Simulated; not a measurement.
Crystal: TeO2.

```
Te O
1.0
     4.79600    0.00000    0.00000
     0.00000    4.79600    0.00000
     0.00000    0.00000    7.62600
Te O
4 8
Cartesian
  2.4939 2.3021 5.7195
  4.7001 4.7001 3.8130
  2.3021 2.4939 1.9065
  0.0959 0.0959 0.0000
  1.2853 0.6810 6.2381
  1.7170 3.6833 0.5186
  3.5107 4.1150 2.4251
  3.0790 1.1127 4.3316
  3.6833 1.7170 7.1074
  4.1150 3.5107 5.2009
  1.1127 3.0790 3.2944
  0.6810 1.2853 1.3879
```

| Quantity | Value |
| --- | --- |
| Program | unnamed code |
| Task | relaxation of cell and atoms |
| Functional | PBE |
| Potentials or basis | built-in PAW |
| Cutoff | 420 eV (not typed: the program's choice for these potentials) |
| k mesh | 6 × 6 × 4 |
| Occupations | fermi-dirac, width 0.05 eV |
| Spin | no spin polarisation |

At the start: volume 14.62 Å³/atom.

Task: How do energy, volume and symmetry change on relaxing?

Result: It ends after 15 steps and the volume is 15.92 Å³/atom (+8.9 %); space group P4_12_12 (No. 92, to 0.05 Å).

Step by step:
| step | energy change (eV) | largest force (eV/Å) | volume (Å³) |
| --- | --- | --- | --- |
| 1 | 0.0000 | 0.7400 | 175.41 |
| 2 | -0.2668 | 0.3955 | 187.37 |
| 3 | -0.3193 | 0.1660 | 187.05 |
| 4 | -0.3376 | 0.0336 | 186.92 |
| 5 | -0.3372 | 0.0208 | 187.55 |
| 6 | -0.3383 | 0.0113 | 187.27 |
| 7 | -0.3372 | 0.0117 | 187.62 |
| 8 | -0.3375 | 0.0041 | 187.55 |
| 9 | -0.4014 | 0.0033 | 187.55 |
| 10 | -0.3986 | 0.0099 | 190.07 |
| 11 | -0.3959 | 0.0081 | 190.91 |
| 12 | -0.3961 | 0.0053 | 190.87 |
| 13 | -0.4083 | 0.0056 | 190.87 |
| 14 | -0.4076 | 0.0009 | 191.09 |
| 15 | -0.4083 | 0.0009 | 191.09 |

Final structure:
```
Te O
1.0
     4.99595    0.00000    0.00000
     0.00000    4.99595    0.00000
     0.00000    0.00000    7.65611
Te O
4 8
Cartesian
  2.6705 2.3254 5.7421
  4.8234 4.8234 3.8281
  2.3254 2.6705 1.9140
  0.1726 0.1726 0.0000
  1.2772 0.7286 6.2030
  1.7694 3.7752 0.4609
  3.7188 4.2673 2.3750
  3.2266 1.2208 4.2890
  3.7752 1.7694 7.1952
  4.2673 3.7188 5.2811
  1.2208 3.2266 3.3671
  0.7286 1.2772 1.4531
```

Caveat: the plane-wave basis is chosen anew once the cell has moved, so the energies of steps on either side of that aren't comparable; the pressure holds a Pulay correction of +0.5 GPa for the finite cutoff.

The PBE cell relaxation behind this (12 atoms in its input) took 2.6 min (wall time) on 4 threads of Arm Neoverse V2, with a peak memory of 0.71 GiB. The command was `dft run input.yaml --threads 4 --pin off --max-ram 11264MiB --backend cpu --events-out ev --progress --plain --runs-dir out`. The host was shared, so the time is rough. The program was a development build.
